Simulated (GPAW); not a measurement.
Write an ASE script for GPAW 26.7.0 that does the following.

```
Task                : single point
Functional          : PBEsol
Potentials or basis : PAW data sets generated in the run's folder for this functional
Cutoff              : 800 eV
Basis               : pw
k mesh              : 10 × 10 × 10
Occupations         : fermi-dirac, width 0.05 eV
Spin                : no spin polarisation
Maxiter             : 150
```

Crystal: ZrB.

```
Zr B
1.0
     0.00000    2.32500    2.32500
     2.32500    0.00000    2.32500
     2.32500    2.32500    0.00000
Zr B
1 1
Direct
  0.99841 0.00989 0.00417
  0.50243 0.49132 0.51522
```

The cell isn't the ideal one: atoms moved at random, drawn with an rms of 0.05 Å.

These files were run (other wordings do the same):

run.py

```python
from ase import Atoms
from ase.dft.bandgap import bandgap
from ase.io import write
from ase.units import GPa
from gpaw import GPAW, PW, setup_paths

setup_paths.insert(0, '.')

atoms = Atoms(['Zr', 'B'],
              cell=[[0.0, 2.325, 2.325],
                    [2.325, 0.0, 2.325],
                    [2.325, 2.325, 0.0]],
              scaled_positions=[[-0.001592, 0.009886, 0.00417],
                                [0.502429, 0.491319, 0.515216]],
              pbc=True)

calc = GPAW(mode=PW(800),
            xc='PBEsol',
            kpts={'size': (10, 10, 10), 'gamma': True},
            occupations={'name': 'fermi-dirac', 'width': 0.05},
            nbands=17,
            convergence={'density': 1e-05, 'energy': 1e-05},
            maxiter=150,
            txt='gpaw.txt')
atoms.calc = calc
energy = atoms.get_potential_energy()
forces = atoms.get_forces()
stress = atoms.get_stress()
calc.write('gs.gpw')
write('result.traj', atoms)
print(f'Energy: {energy:.6f} eV')
print('Forces (eV/A):')
print(forces.round(4))
print('Stress (GPa):', (stress / GPa).round(3))
print('Fermi level:', round(calc.get_fermi_level(), 4), 'eV')
print(f'Gap: {bandgap(calc)[0]:.4f} eV, direct: {bandgap(calc, direct=True)[0]:.4f} eV')
```

Potentials or basis: PAW data sets generated in the run's folder for this functional, pw.

Launch:

```console
$ gpaw-setup -f PBEsol B Zr
$ OMP_NUM_THREADS=1 python run.py
```

It gave:

The pressure is 28.7 GPa, the largest force is 0.500 eV/Å and the band gap on the k mesh is none (metal or under the smearing width).

It took 3.6 min on 1 thread of Arm Neoverse V2, with other jobs on the host, peak memory 0.47 GiB.
